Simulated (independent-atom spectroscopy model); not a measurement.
## Simulated characterisation of CsPbI₂Br

Density 4.646 g/cm³ (from a cell in the Crystallography Open Database); formula mass 674 g/mol; mass fractions Cs 19.7 %, Pb 30.7 %, I 37.7 %, Br 11.9 %.

**X-ray optical constants.** Computed refractive index n = 1 − δ + iβ (Henke tables, independent atoms, no near-edge structure). The attenuation length counts photoabsorption alone, and no critical angle is given where β exceeds 0.3 δ.

```
hν (eV)          δ          β  attenuation length (μm)  critical angle (°)
  91.84  1.044e-02  3.750e-02                   0.0286                   –
    155  1.364e-02  3.660e-03                    0.174                9.46
  524.9  1.103e-03  6.346e-04                    0.296                   –
  676.8  7.064e-04  7.223e-04                    0.202                   –
 1486.7  2.773e-04  1.006e-04                    0.660                   –
 2293.2  1.248e-04  2.928e-05                     1.47               0.905
   2360  1.167e-04  2.655e-05                     1.57               0.875
 2984.3  7.714e-05  1.900e-05                     1.74               0.712
```

The total electron density is 1.15 per Å³.

**Electron mean free paths.** Calculated: TPP-2M for λ, Dirac partial waves of free atoms for elastic scattering, and the effective attenuation length L = λ(1 − 0.738 ω), ω being the single-scattering albedo. The TPP-2M gap parameter is set to 0, which shortens the paths if the solid is an insulator. Both formulas are extrapolated above 2 keV.

TPP-2M valence count per formula unit: 26; free-electron plasmon energy 12.2 eV.

```tsv
energy (eV)	inelastic λ (nm)	elastic (nm)	transport (nm)	albedo	attenuation length (nm)
700	1.99	1.43	5.87	0.253	1.62
1000	2.61	1.70	8.28	0.240	2.15
1160	2.93	1.83	9.75	0.231	2.43
1200	3.00	1.87	10.1	0.229	2.50
1400	3.39	2.02	12.0	0.220	2.84
1970	4.45	2.40	17.9	0.199	3.80
5000	9.55	4.02	61.5	0.134	8.60
8000	14.2	5.33	121	0.104	13.1
```

**Electron-excited X-ray lines.** Line intensities are computed for a thin foil, without absorption or detector efficiency. Only a fixed set of main lines is modelled (Kα, Kβ; from Sc Lℓ, Lη, Lα, Lβ1-4,6,15, Lγ1-3; from Gd Mα and Mβ, which are rough), and Siegbahn partners within 80 eV are merged at their weighted mean. Lines under 0.5 % are left out.

Conditions: 60 keV beam, spectrum up to 20 keV.

| energy (keV) | assignment | relative intensity |
| --- | --- | --- |
| 1.293 | Br Lℓ | 2.8 |
| 1.339 | Br Lη | 1.0 |
| 1.481 | Br Lα1,2 | 64.1 |
| 1.526 | Br Lβ1 | 27.5 |
| 1.598 | Br Lβ3,4 | 3.7 |
| 2.347 | Pb Mα1,2 | 95.2 |
| 2.444 | Pb Mβ | 49.0 |
| 3.485 | I Lℓ | 3.8 |
| 3.780 | I Lη | 1.3 |
| 3.795 | Cs Lℓ | 1.9 |
| 3.936 | I Lα1,2 | 100.0 |
| 4.142 | Cs Lη | 0.61 |
| 4.221 | I Lβ1 | 44.5 |
| 4.285 | Cs Lα1,2 | 49.6 |
| 4.292 | I Lβ3,4 | 18.1 |
| 4.371 | I Lβ6 | 0.81 |
| 4.508 | I Lβ2,15 | 14.0 |
| 4.620 | Cs Lβ1 | 21.9 |
| 4.690 | Cs Lβ3,4 | 8.6 |
| 4.803 | I Lγ1 | 6.4 |
| 4.935 | Cs Lβ2,15 | 7.5 |
| 5.065 | I Lγ2,3 | 3.9 |
| 5.281 | Cs Lγ1 | 3.4 |
| 5.549 | Cs Lγ2,3 | 1.9 |
| 9.184 | Pb Lℓ | 2.1 |
| 10.450 | Pb Lα2 | 4.1 |
| 10.551 | Pb Lα1 | 36.5 |
| 11.908 | Br Kα1,2 | 29.9 |
| 12.142 | Pb Lβ6 | 0.53 |
| 12.307 | Pb Lβ4 | 1.7 |
| 12.614 | Pb Lβ1 | 13.3 |
| 12.620 | Pb Lβ2,15 | 7.8 |
| 12.794 | Pb Lβ3 | 1.8 |
| 13.290 | Br Kβ1,3 | 4.6 |
| 14.765 | Pb Lγ1 | 2.7 |
| 15.216 | Pb Lγ3 | 0.52 |
